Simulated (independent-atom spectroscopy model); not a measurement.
ScS: electron backscattering and penetration

Material: ScS, density 3.711 g/cm³ (from a cell in the Crystallography Open Database). Simulated by single-scattering Monte Carlo in a thick homogeneous target (6000 tracks per energy, so values carry statistical noise): Dirac partial-wave elastic cross sections of free atoms and continuous slowing down by the Joy-Luo formula, without straggling or secondary electrons. Tracks are followed down to 3 % of the beam energy or 100 eV, whichever is larger.

Input settings:

```yaml
task: "sem"
elements: ["Sc", "S"]
counts: [1, 1]
density: 3.711   # g/cm^3
beam_energy: [5, 30, 50]   # keV
tilt: 30   # deg
```

Beam tilt 30° from the normal.

```
beam (keV)  backscatter coefficient  mean exit energy / beam energy  depth holding 99 % of tracks (nm)  median deposition depth (nm)  radius holding 90 % of exits (nm)
         5                     0.26                            0.67                                230                            73                                140
        30                     0.26                            0.66                               4600                          1500                               2900
        50                     0.26                            0.67                              11000                          3700                               7200
```

Run: 3.1 s of CPU time on 1 thread of Intel(R) Xeon(R) Processor @ 2.60GHz (shared host), peak memory 0.87 GiB.
